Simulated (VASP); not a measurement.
Values are calculated unless marked as measured or tabulated.
# Band structure: plain input against converged settings

Plain means here: the program's defaults. The error is the difference from a run with the tightest settings of the same material.

| Material | Functional | Tolerance | Band energies at the path's corners: error (eV) | Gap on the path: error (eV) | Worst error over its tolerance |
|---|---|---|---|---|---|
| BaTiO₃ (P4mm) | PBEsol | band energies at the path's corners within 0.02 eV; gap on the path within 0.01 eV | 0.014 | 0.011 | 1.1 |
| AgI (F-43m) | r2SCAN | band energies at the path's corners within 0.006 eV; gap on the path within 0.003 eV | 0.0157 | 0.0092 | 3.1 |
| SiC (F-43m) | TB-mBJ | band energies at the path's corners within 0.02 eV; gap on the path within 0.01 eV | 0.010 | 0.003 | 0.51 |
| SnO₂ (R-3m) | revPBE | band energies at the path's corners within 0.02 eV; gap on the path within 0.01 eV | 0.012 | 0.009 | 0.92 |
| KNbO₃ (P4mm) | PBE | band energies at the path's corners within 0.02 eV; gap on the path within 0.01 eV | 0.016 | 0.003 | 0.81 |
| CsSnBr₃ (Pm-3m) | PBE | band energies at the path's corners within 0.02 eV; gap on the path within 0.01 eV | 0.021 | 0.020 | 2 |
| CuI (F-43m) | r2SCAN | band energies at the path's corners within 0.02 eV; gap on the path within 0.01 eV | 0.021 | 0.010 | 1.04 |
| ZrSe₂ (P-3m1) | LDA | band energies at the path's corners within 0.1 eV; gap on the path within 0.05 eV | 0.05 | 0.039 | 0.79 |
| YN (Fm-3m) | LDA | band energies at the path's corners within 0.02 eV; gap on the path within 0.01 eV | 0.032 | 0.029 | 2.9 |
| BN (Fmm2) | AM05 | band energies at the path's corners within 0.02 eV; gap on the path within 0.01 eV | 0.028 | 0.014 | 1.4 |

6 of the 10 plain inputs miss the tolerance; the largest miss is AgI (F-43m), at 3.1 times it.

Run times: 10 timed runs behind this (inputs of 2 to 5 atoms) needed 12 min to 2.6 h of wall time each (median 38 min), on 1 to 2 MPI ranks of various AMD EPYC and Intel Xeon processors. For example: AM05 relaxation (2 atoms), 12 min on one MPI rank; LDA relaxation with spin-orbit coupling (2 runs, 2 to 3 atoms), 31 to 35 min each on 1 to 2 MPI ranks; revPBE relaxation (3 atoms), 63 min on one MPI rank; r2SCAN relaxation with spin-orbit coupling (2 atoms), 2.6 h on 2 MPI ranks. Each time covers all that its run computed. The hosts were shared with other jobs.
